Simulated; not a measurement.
All numbers below come from an electronic-structure code, DFT PBE, scalar-relativistic, plane waves, PAW. All cells share a 420 eV cutoff and Γ-centred k meshes spaced at most about 0.3 Å⁻¹ (about 0.25 or finer for metals, 2π included). No spin polarisation.

All energies are static (0 K, no zero-point motion).

Task: Which of these relaxed structures of SrP3 is the lowest in energy?
A.

```cif
data_structure
_symmetry_space_group_name_H-M 'R-3c:H'
_symmetry_Int_Tables_number 167
_cell_length_a 7.3880
_cell_length_b 7.3880
_cell_length_c 11.6892
_cell_angle_alpha 90.000
_cell_angle_beta 90.000
_cell_angle_gamma 120.000
_cell_volume 552.55
loop_
_atom_site_label
_atom_site_type_symbol
_atom_site_symmetry_multiplicity
_atom_site_Wyckoff_symbol
_atom_site_fract_x
_atom_site_fract_y
_atom_site_fract_z
_atom_site_occupancy
Sr1 Sr 6 b 0.33333 0.66667 0.16667 1
P1 P 18 e 0.50636 0.66667 0.41667 1
```

B.

```cif
data_structure
_symmetry_space_group_name_H-M 'C2/m'
_symmetry_Int_Tables_number 12
_cell_length_a 9.2306
_cell_length_b 7.3589
_cell_length_c 5.7400
_cell_angle_alpha 90.000
_cell_angle_beta 113.388
_cell_angle_gamma 90.000
_cell_volume 357.87
loop_
_atom_site_label
_atom_site_type_symbol
_atom_site_symmetry_multiplicity
_atom_site_Wyckoff_symbol
_atom_site_fract_x
_atom_site_fract_y
_atom_site_fract_z
_atom_site_occupancy
Sr1 Sr 4 i 0.16263 0.50000 0.85165 1
P1 P 4 i 0.48925 0.50000 0.69182 1
P2 P 8 j 0.14005 0.25497 0.32016 1
```

Result: B. The other, A, lies 298 meV/atom higher. Forms: B C2/m; A R-3c. Counting P atoms around Sr (those within 1.25 times the shortest such distance or 1.15 times the sum of covalent radii): B has Sr 10; A has Sr 12. B holds P–P nets (shortest 2.21 Å); A holds P–P units of three or more atoms (shortest 2.21 Å). Origin: A, invented; B, reached from a Materials Project cell.

Cells relaxed within their symmetry can be saddle points. Some types were kept out of the candidates beforehand, so the set may lack a known form.
